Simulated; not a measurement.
CdCO$_{3}$: the relaxed cell by functional

The starting cell is an entry of the Crystallography Open Database (1961):

```
Cd C O
1.0
     2.46020    1.42040    5.43267
    -2.46020    1.42040    5.43267
     0.00000   -2.84079    5.43267
Cd C O
2 2 6
Direct
  0.00000 0.00000 0.00000
  0.50000 0.50000 0.50000
  0.25000 0.25000 0.25000
  0.75000 0.75000 0.75000
  0.51140 0.98860 0.25000
  0.25000 0.51140 0.98860
  0.98860 0.25000 0.51140
  0.48860 0.01140 0.75000
  0.75000 0.48860 0.01140
  0.01140 0.75000 0.48860
```

Atoms and cell were relaxed at zero pressure with plane-wave PAW DFT (one set of PAW datasets, made under PBE, for all functionals; 420 eV, r2SCAN 500 eV; 6×6×6 Γ-centred mesh, fermi-dirac occupations of width 0.020 eV; no spin polarisation, no spin-orbit coupling, no dispersion correction), keeping the symmetry (R-3c, No. 167).

What cells and energies do LDA, PBEsol, PBE, r2SCAN give?

The relaxed conventional cells:

```tsv
functional	a (Å)	c (Å)	volume (Å³/atom)	formation energy (eV/atom)
LDA	4.900	15.744	10.91	-1.610
PBEsol	4.942	16.188	11.41	-1.411
PBE	4.999	16.637	12.00	-1.349
r2SCAN	4.945	16.303	11.51	-1.503
the entry	4.920	16.298	11.39	–
```

LDA gives the smallest volume and PBE the largest, 10.0 % more, the usual order, since LDA overbinds and PBE's gradient terms loosen the lattice. Against the entry's volume: LDA -4.2 %, PBEsol +0.2 %, PBE +5.4 %, r2SCAN +1.0 %. No verdict is drawn from this: the entry is old or was flagged in a check, so the entry may be off as well as the functionals. The axis c stretches most from LDA to PBE (5.7 %), so it is the softest direction. The formation energies span 0.26 eV an atom, lowest under LDA.

Caveats: each relaxation keeps the start's symmetry, so a distorted cell may lie lower; computed cells are at 0 K with fixed nuclei, while the entry holds thermal expansion, often some tenths of a per cent in volume and more in soft crystals; formation energies are at zero smearing against the elements' usual phases under the same functional, gases as free molecules, uncorrected.

Cost: 5 timed runs behind this (inputs of 10 atoms) needed 9.2 to 27 s of wall time each (median 17 s), on 4 threads of Intel Xeon Platinum 8488C (Sapphire Rapids). Launch command: `dft run input.yaml --threads 4 --pin off --max-ram 10240MiB --backend cpu --events-out ev --progress --plain --runs-dir out`. The hosts were shared, so the times are rough. The program was a development build.
